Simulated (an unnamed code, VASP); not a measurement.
This is a calculation of GaAs for VASP 6.6.1.

INCAR

```
SYSTEM = GaAs
PREC = Accurate
ENCUT = 550
EDIFF = 1E-7
ISMEAR = -1
SIGMA = 0.05
LREAL = .False.
LASPH = .True.
NELM = 60
ALGO = Fast
ISIF = 2
LWAVE = .False.
LCHARG = .False.
GGA = PE
NBANDS = 26
```

The input KPOINTS:

```
regular mesh
0
Gamma
  8 8 4
  0 0 0
```

POSCAR

```
GaAs
1.0
    3.9935904432      0.0000000000      0.0000000000
   -1.9967952216      3.4585507761      0.0000000000
    0.0000000000      0.0000000000      6.5861091900
As Ga
2 2
Direct
    0.6666666667      0.3333333333      0.8740159000
    0.3333333333      0.6666666667      0.3740159000
    0.6666666667      0.3333333333      0.4999841000
    0.3333333333      0.6666666667      0.9999841000
```

KPOINTS_OPT

```
path GMKGALHA,LM,KH
10
line-mode
reciprocal
 0.0000000000  0.0000000000  0.0000000000  G
 0.5000000000  0.0000000000  0.0000000000  M

 0.5000000000  0.0000000000  0.0000000000  M
 0.3333333333  0.3333333333  0.0000000000  K

 0.3333333333  0.3333333333  0.0000000000  K
 0.0000000000  0.0000000000  0.0000000000  G

 0.0000000000  0.0000000000  0.0000000000  G
 0.0000000000  0.0000000000  0.5000000000  A

 0.0000000000  0.0000000000  0.5000000000  A
 0.5000000000  0.0000000000  0.5000000000  L

 0.5000000000  0.0000000000  0.5000000000  L
 0.3333333333  0.3333333333  0.5000000000  H

 0.3333333333  0.3333333333  0.5000000000  H
 0.0000000000  0.0000000000  0.5000000000  A

 0.5000000000  0.0000000000  0.5000000000  L
 0.5000000000  0.0000000000  0.0000000000  M

 0.3333333333  0.3333333333  0.0000000000  K
 0.3333333333  0.3333333333  0.5000000000  H
```

Potentials or basis: VASP PAW PBE potentials, release 64 (As_GW, Ga_d_GW).

Launch:

```bash
$ cat potpaw_PBE.64/As_GW/POTCAR potpaw_PBE.64/Ga_d_GW/POTCAR > POTCAR
$ mpirun -np 1 vasp_std > vasp.out
```

Q: Translate it to the unnamed code. Potentials there: unnamed-code PAW.

A: As run (the cutoff follows the program's own potentials):

input.yaml

```yaml
crystal:
  lattice:
    - [3.9935904432, 0.0, 0.0]
    - [-1.9967952216, 3.4585507761, 0.0]
    - [0.0, 0.0, 6.58610919]
  atoms:
    - { symbol: As, position: [0.6666666667, 0.3333333333, 0.8740159] }
    - { symbol: As, position: [0.3333333333, 0.6666666667, 0.3740159] }
    - { symbol: Ga, position: [0.6666666667, 0.3333333333, 0.4999841] }
    - { symbol: Ga, position: [0.3333333333, 0.6666666667, 0.9999841] }
hamiltonian:
  xc: pbe
  pseudopotentials: { kind: paw }
kpoints:
  mp_grid: { grid: [8, 8, 4] }
  band_path:
    path:
      - [[0.0, 0.0, 0.0], [0.5, 0.0, 0.0], [0.3333333333, 0.3333333333, 0.0], [0.0, 0.0, 0.0], [0.0, 0.0, 0.5], [0.5, 0.0, 0.5], [0.3333333333, 0.3333333333, 0.5], [0.0, 0.0, 0.5]]
      - [[0.5, 0.0, 0.5], [0.5, 0.0, 0.0]]
      - [[0.3333333333, 0.3333333333, 0.0], [0.3333333333, 0.3333333333, 0.5]]
    npoints: 14
scf:
  occupations: { method: fermi_dirac, width: 0.05 }
  n_extra_bands: 10
output:
  forces: true
  stress: true
  eigenvalues: true
  fatbands: false
```

Potentials or basis: unnamed-code PAW.

The run is started by

```console
$ dft run input.yaml --threads 2 --pin off --max-ram 5632MiB --backend cpu --events-out ev --progress --plain --runs-dir out
```

Both were run:

|  | VASP | unnamed code | unnamed code less VASP |
| --- | --- | --- | --- |
| gap on the k mesh at the Fermi level (eV) | 0.46 | 0.47 | +0.006 |
| least direct gap on the mesh (eV) | 0.46 | 0.47 | +0.006 |
| gap along the band path (eV) | 0.46 | 0.47 | +0.006 |
| pressure (GPa) | 2.6 | 2.7 | +0.18 |
| largest component of the traceless stress (GPa) | 0.08 | 0.08 | +0.002 |
| rms of the force components (eV/Å) | 0.009 | 0.008 | -0.0007 |

Atom by atom the forces differ by 0.001 eV/Å (rms over components). The two sets of potentials don't hold the same shells in valence.

PBE gaps usually lie below the measured ones, often by a third to a half.

Cost of the runs:

- unnamed code: 24 s of wall time on 2 threads of an Intel Xeon at 2.5 GHz (Skylake/Cascade Lake), started by `dft run input.yaml --threads 2 --pin off --max-ram 5632MiB --backend cpu --events-out ev --progress --plain --runs-dir out`.

Each run was timed once on a shared host, so it is rough. A run may also have computed things that aren't shown. The unnamed code was a development build.
